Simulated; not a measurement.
Zn₂In₂S₅, relaxation

Run with:

```bash
dft run input.yaml --threads 2 --pin off --max-ram 3584MiB --backend cpu --events-out ev --progress --plain --runs-dir out
```

input.yaml:

```yaml
crystal:
  lattice:
    - [3.860245, 0.0, 0.0]
    - [-1.930123, 3.343073, 0.0]
    - [-1.930123, 1.114358, 15.464373]
  atoms:
    - { symbol: S, position: [0.607, 0.393, 0.821] }
    - { symbol: S, position: [0.469, 0.531, 0.407] }
    - { symbol: S, position: [0.744, 0.256, 0.232] }
    - { symbol: S, position: [0.005, 0.995, 0.015] }
    - { symbol: S, position: [0.868, 0.132, 0.604] }
    - { symbol: In, position: [0.106, 0.894, 0.318] }
    - { symbol: In, position: [0.921, 0.079, 0.763] }
    - { symbol: Zn, position: [0.691, 0.309, 0.073] }
    - { symbol: Zn, position: [0.521, 0.479, 0.563] }
  symmetry: { tolerance: 0.0003 }
kpoints:
  mp_grid: { grid: [5, 5, 5], shift: [0, 0, 0] }
magnetization:
  spin_polarized: false
scf:
  occupations: { method: fermi_dirac }
  lower_state_search: "off"
hamiltonian:
  pseudopotentials: { kind: paw }
  xc: pbe
basis:
  ecutwfc: 420
  fft_grid_basis: typed
relax:
  max_steps: 80
  cell: { p_target: 0.0 }
output:
  forces: true
  stress: true
  eigenvalues: true
  populations: true
  elf: true
  write_potential: true
  volumetric_format: npy
  dos:
    e_range: [-12, 8]
    de: 0.05
    projected: { site_lists: { In: [In], S: [S], Zn: [Zn] } }
  bader: false
checkpoint:
  read: saved_state
```

Origin of the cell: a database entry, scaled a little.

The smearing width isn't typed, so it takes its default of 0.1 eV.

The saved state is a converged single point of the same cell.

Steps («new basis» is an SCF on plane waves selected anew at the same cell):

```tsv
step	ΔF (meV/atom)	max force component (eV/Å)	P (GPa)	volume (Å³)	SCF iterations	step was
1	0.0	1.489	3.56	199.57	6	accepted
2	-42.5	0.838	-0.24	206.27	8	accepted
3	-51.4	0.256	-0.20	205.18	8	accepted
4	-51.5	0.429	0.17	204.81	7	accepted
5	-52.7	0.072	-0.12	207.40	8	accepted
6	-53.1	0.069	-0.03	205.76	8	accepted
7	-53.2	0.008	-0.01	206.17	7	accepted
8	-53.4	0.008	-0.01	206.17	8	new basis
```

Step 1, with forces in eV/Å:

```xyz
9
Lattice="3.860 0.000 0.000 -1.930 3.343 0.000 -1.930 1.114 15.464" Properties=species:S:1:pos:R:3:forces:R:3 pbc="T T T" step=1
S     0.000    2.229   12.696    0.000    0.000    1.093
S     0.000    2.229    6.294    0.000    0.000    1.368
S     1.930    1.114    3.588    0.000    0.000   -0.431
S    -1.930    3.343    0.232    0.000    0.000    0.595
S     1.930    1.114    9.340    0.000    0.000   -0.020
In   -1.930    3.343    4.918    0.000    0.000   -0.468
In    1.930    1.114   11.799    0.000    0.000   -0.049
Zn    1.930    1.114    1.129    0.000    0.000   -0.599
Zn    0.000    2.229    8.706    0.000    0.000   -1.489
```

Step 2, with forces in eV/Å:

```xyz
9
Lattice="3.917 0.000 0.000 -1.959 3.392 0.000 -1.959 1.131 15.522" Properties=species:S:1:pos:R:3:forces:R:3 pbc="T T T" step=2
S     0.000    2.262   12.938    0.000    0.000    0.210
S     0.000    2.262    6.351    0.000    0.000    0.029
S     1.959    1.131    3.484    0.000    0.000    0.319
S    -1.959    3.392    0.276    0.000    0.000    0.267
S     1.959    1.131    9.380    0.000    0.000    0.585
In   -1.959    3.392    4.839    0.000    0.000   -0.020
In    1.959    1.131   11.941    0.000    0.000   -0.205
Zn    1.959    1.131    1.033    0.000    0.000   -0.347
Zn    0.000    2.262    8.679    0.000    0.000   -0.838
```

Step 3, with forces in eV/Å:

```xyz
9
Lattice="3.936 0.000 0.000 -1.968 3.408 0.000 -1.968 1.136 15.295" Properties=species:S:1:pos:R:3:forces:R:3 pbc="T T T" step=3
S     0.000    2.272   12.870    0.000    0.000   -0.091
S     0.000    2.272    6.184    0.000    0.000    0.193
S     1.968    1.136    3.430    0.000    0.000    0.016
S    -1.968    3.408    0.286    0.000    0.000    0.126
S     1.968    1.136    9.287    0.000    0.000    0.256
In   -1.968    3.408    4.731    0.000    0.000   -0.106
In    1.968    1.136   11.851    0.000    0.000   -0.155
Zn    1.968    1.136    0.960    0.000    0.000   -0.111
Zn    0.000    2.272    8.459    0.000    0.000   -0.127
```

Step 4, with forces in eV/Å:

```xyz
9
Lattice="3.931 0.000 0.000 -1.966 3.404 0.000 -1.966 1.135 15.303" Properties=species:S:1:pos:R:3:forces:R:3 pbc="T T T" step=4
S     0.000    2.270   12.856    0.000    0.000   -0.099
S     0.000    2.270    6.226    0.000    0.000   -0.307
S     1.966    1.135    3.452    0.000    0.000   -0.215
S    -1.966    3.404    0.316    0.000    0.000    0.081
S     1.966    1.135    9.309    0.000    0.000    0.032
In   -1.966    3.404    4.698    0.000    0.000    0.429
In    1.966    1.135   11.819    0.000    0.000    0.109
Zn    1.966    1.135    0.949    0.000    0.000   -0.064
Zn    0.000    2.270    8.464    0.000    0.000    0.035
```

Step 5, with forces in eV/Å:

```xyz
9
Lattice="3.933 0.000 0.000 -1.966 3.406 0.000 -1.966 1.135 15.486" Properties=species:S:1:pos:R:3:forces:R:3 pbc="T T T" step=5
S     0.000    2.270   12.950    0.000    0.000    0.049
S     0.000    2.270    6.280    0.000    0.000   -0.031
S     1.966    1.135    3.507    0.000    0.000    0.035
S    -1.966    3.406    0.397    0.000    0.000   -0.054
S     1.966    1.135    9.395    0.000    0.000    0.064
In   -1.966    3.406    4.791    0.000    0.000    0.033
In    1.966    1.135   11.922    0.000    0.000   -0.071
Zn    1.966    1.135    1.015    0.000    0.000   -0.072
Zn    0.000    2.270    8.528    0.000    0.000    0.046
```

Step 6, with forces in eV/Å:

```xyz
9
Lattice="3.920 0.000 0.000 -1.960 3.395 0.000 -1.960 1.132 15.460" Properties=species:S:1:pos:R:3:forces:R:3 pbc="T T T" step=6
S     0.000    2.263   12.968    0.000    0.000    0.011
S     0.000    2.263    6.277    0.000    0.000    0.054
S     1.960    1.132    3.477    0.000    0.000    0.069
S    -1.960    3.395    0.330    0.000    0.000    0.020
S     1.960    1.132    9.411    0.000    0.000    0.004
In   -1.960    3.395    4.787    0.000    0.000   -0.066
In    1.960    1.132   11.936    0.000    0.000   -0.052
Zn    1.960    1.132    0.964    0.000    0.000    0.000
Zn    0.000    2.263    8.538    0.000    0.000   -0.039
```

Step 8, with forces in eV/Å:

```xyz
9
Lattice="3.922 0.000 0.000 -1.961 3.396 0.000 -1.961 1.132 15.478" Properties=species:S:1:pos:R:3:forces:R:3 pbc="T T T" step=8
S     0.000    2.264   12.969    0.000    0.000    0.001
S     0.000    2.264    6.287    0.000    0.000    0.003
S     1.961    1.132    3.498    0.000    0.000   -0.008
S    -1.961    3.396    0.350    0.000    0.000    0.007
S     1.961    1.132    9.412    0.000    0.000    0.002
In   -1.961    3.396    4.793    0.000    0.000    0.003
In    1.961    1.132   11.931    0.000    0.000   -0.006
Zn    1.961    1.132    0.976    0.000    0.000    0.001
Zn    0.000    2.264    8.540    0.000    0.000   -0.002
```

```
Free energy lowered by                                                                 : 53.4 meV/atom
Volume change                                                                          : 3.31 %
Final pressure                                                                         : -0.01 GPa
Relaxation steps listed                                                                : 8
Formation energy (elements under the same functional, gases as molecules, uncorrected) : -0.606 eV/atom
```

Caveats: the k mesh is coarse if the cell is a metal; the relaxation held the start's symmetry, so the end may be a saddle point.

Time: 130 s of wall time on 2 CPU thread(s) of a shared host, from a saved density.
